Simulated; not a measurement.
A run of the program:

The input input.yaml:

```yaml
crystal:
  lattice:
    - [3.377, 0.0, 0.0]
    - [-1.6885, 2.9245677886, 0.0]
    - [0.0, 0.0, 5.817]
  atoms:
    - { symbol: Al, position: [0.669814, 0.335038, 0.62465] }
    - { symbol: Al, position: [0.338669, 0.668524, 0.377601] }
    - { symbol: Mg, position: [0.000266, 0.004198, -0.001101] }
    - { symbol: C, position: [0.663826, 0.329833, 0.265693] }
    - { symbol: C, position: [0.336328, 0.664169, 0.735582] }
hamiltonian:
  xc: lda
  pseudopotentials: { kind: paw }
kpoints:
  mp_grid: { grid: [9, 9, 5] }
  band_path:
    path:
      - [[0.0, 0.0, 0.0], [0.5, 0.0, 0.0], [0.3333333333, 0.3333333333, 0.0], [0.0, 0.0, 0.0], [0.0, 0.0, 0.5], [0.5, 0.0, 0.5], [0.3333333333, 0.3333333333, 0.5], [0.0, 0.0, 0.5]]
      - [[0.5, 0.0, 0.5], [0.5, 0.0, 0.0]]
      - [[0.3333333333, 0.3333333333, 0.0], [0.3333333333, 0.3333333333, 0.5]]
    npoints: 14
scf:
  occupations: { method: fermi_dirac, width: 0.05 }
  n_extra_bands: 12
output:
  forces: true
  stress: true
  eigenvalues: true
  fatbands: true
```

Potentials or basis: built-in PAW.

Launch:

```bash
$ dft run input.yaml --threads 2 --pin off --max-ram 5632MiB --backend cpu --events-out ev --progress --plain --runs-dir out
```

Hardware: 2 threads of Intel(R) Xeon(R) Processor @ 2.50GHz (Skylake/Cascade Lake), on a shared host.

**Question.** Estimate the wall time of this run.

**Answer.** Wall time 41 s on 2 threads of Intel(R) Xeon(R) Processor @ 2.50GHz (Skylake/Cascade Lake), with other jobs on the host, peak memory 0.56 GiB. Counts: scf iterations 6, plane waves 1135, k points 203, bands 24.
